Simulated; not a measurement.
MnV under pressure: fit and missing row

MnV, Pm-3m, a = 2.837 Å. The structure is a COD entry; whether it is the stable form wasn't checked. The program: PBEsol, PAW, 420 eV, Γ-centred 14×14×14 mesh on 2 atoms, Gaussian smearing 0.10 eV; no spin polarisation. Cell and atoms are relaxed at each pressure, and no other structure is tried, so the rows at high pressure may lie past a change of phase.

```
V (Å³/atom) P (GPa)
     10.144    40.00
     10.689    20.06
     11.024    10.02
     11.211     5.05
          ?     2.02
     11.417     0.04
     11.506    -1.99
```

Question: Take V0 = 11.417 Å³/atom, count pressures from its P0 = 0.04 GPa, fit the third-order Birch–Murnaghan form to the other rows, and predict the missing volume.

Answer: With the Eulerian strain f = ½[(V0/V)^(2/3) − 1] and y = (P − P0)/[3f(1 + 2f)^(5/2)], the form is the line y = B0 + 1.5 B0 (B0′ − 4) f. Rows (f, y): 0.04100, 266.8; 0.02245, 266.3; 0.01181, 265.7; 0.00611, 265.1; -0.00258, 265.7. Means f = 0.01576, y = 265.92; Σ(Δf)² = 0.001127, ΣΔfΔy = 0.03757; the slope is their ratio. y = 265.4 + 33.34 f GPa, so B0 = 265.4 GPa and B0′ = 4 + 2 × (33.34)/(3 × 265.4) = 4.08. P = 2.02 GPa is met at f = 0.00246 (y = 265.48), so V = V0 (1 + 2f)^(−3/2) = 11.333 Å³/atom. The run gave 11.333 Å³/atom, the same to the digits shown.

Cost: 7 of the runs behind this (inputs of 2 atoms) took 3.1 to 14 s of wall time each (median 10 s), on 1 to 4 threads of Arm Neoverse V1 (where recorded). For example: PBEsol cell relaxation, 3.1 s on 4 threads. Some hosts were shared, so the times are rough. The program was a development build.
